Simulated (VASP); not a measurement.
The system is Nb3Te4.

```
CELL_PARAMETERS angstrom
10.67100 0.00000 0.00000
-5.33550 9.24136 0.00000
0.00000 0.00000 3.64680
ATOMIC_POSITIONS crystal
Nb 0.48860 0.10390 0.25000
Nb 0.38470 0.48860 0.75000
Nb 0.89610 0.38470 0.25000
Nb 0.51140 0.89610 0.75000
Nb 0.61530 0.51140 0.25000
Nb 0.10390 0.61530 0.75000
Te 0.33890 0.27310 0.25000
Te 0.06580 0.33890 0.75000
Te 0.72690 0.06580 0.25000
Te 0.66110 0.72690 0.75000
Te 0.93420 0.66110 0.25000
Te 0.27310 0.93420 0.75000
Te 0.66667 0.33333 0.75000
Te 0.33333 0.66667 0.25000
```

| Quantity | Value |
| --- | --- |
| Program | VASP 6.6.1 |
| Task | relaxation of cell and atoms |
| Functional | PBE |
| Potentials or basis | VASP PAW PBE potentials, release 64 (Nb_sv, Te) |
| Cutoff | 520 eV |
| k mesh | 3 × 3 × 7 |
| Occupations | gaussian, width 0.1 eV |
| Spin | no spin polarisation |

At the start: pressure 2.4 GPa; volume 25.69 Å³/atom.

Question: Where does the relaxation end?

Answer: Over 16 steps the energy falls by 6.4 meV/atom and the volume is 26.39 Å³/atom (+2.7 %); space group P6_3/m (No. 176, to 0.05 Å).

Step by step:
```csv
step,energy change (eV),largest force (eV/Å),pressure (GPa),volume (Å³)
1,0.0000,0.2923,2.43,359.63
2,0.0587,0.4640,-3.04,380.31
3,-0.0714,0.2286,-0.06,368.21
4,-0.0836,0.1118,-0.04,368.88
5,-0.0870,0.0528,-0.01,369.43
6,-0.0870,0.0536,0.00,369.46
7,-0.0883,0.0277,-0.02,369.51
8,-0.0885,0.0259,-0.03,369.54
9,-0.0885,0.0209,-0.03,369.53
10,-0.0887,0.0177,0.06,369.20
11,-0.0887,0.0182,0.07,369.13
12,-0.0889,0.0152,0.05,369.22
13,-0.0890,0.0185,-0.03,369.49
14,-0.0890,0.0168,-0.02,369.45
15,-0.0891,0.0104,0.00,369.45
16,-0.0892,0.0057,0.01,369.45
```

Final structure:
```yaml
crystal:
  lattice:
    - [10.81734, 0.00000, 0.00000]
    - [-5.40867, 9.36809, 0.00000]
    - [0.00000, 0.00000, 3.64573]
  atoms:
    - { symbol: Nb, position: [0.48855, 0.10171, 0.25000] }
    - { symbol: Nb, position: [0.38684, 0.48855, 0.75000] }
    - { symbol: Nb, position: [0.89829, 0.38684, 0.25000] }
    - { symbol: Nb, position: [0.51145, 0.89829, 0.75000] }
    - { symbol: Nb, position: [0.61316, 0.51145, 0.25000] }
    - { symbol: Nb, position: [0.10171, 0.61316, 0.75000] }
    - { symbol: Te, position: [0.33883, 0.27260, 0.25000] }
    - { symbol: Te, position: [0.06623, 0.33883, 0.75000] }
    - { symbol: Te, position: [0.72740, 0.06623, 0.25000] }
    - { symbol: Te, position: [0.66117, 0.72740, 0.75000] }
    - { symbol: Te, position: [0.93377, 0.66117, 0.25000] }
    - { symbol: Te, position: [0.27260, 0.93377, 0.75000] }
    - { symbol: Te, position: [0.66667, 0.33333, 0.75000] }
    - { symbol: Te, position: [0.33333, 0.66667, 0.25000] }
```

Cost: the PBE cell relaxation behind this (14 atoms in its input) took 13 min of wall time on 4 MPI ranks of Intel Xeon 6975P-C (Granite Rapids). Command: `mpirun -np 4 vasp_std > vasp.out`. The host was shared, so the time is rough.
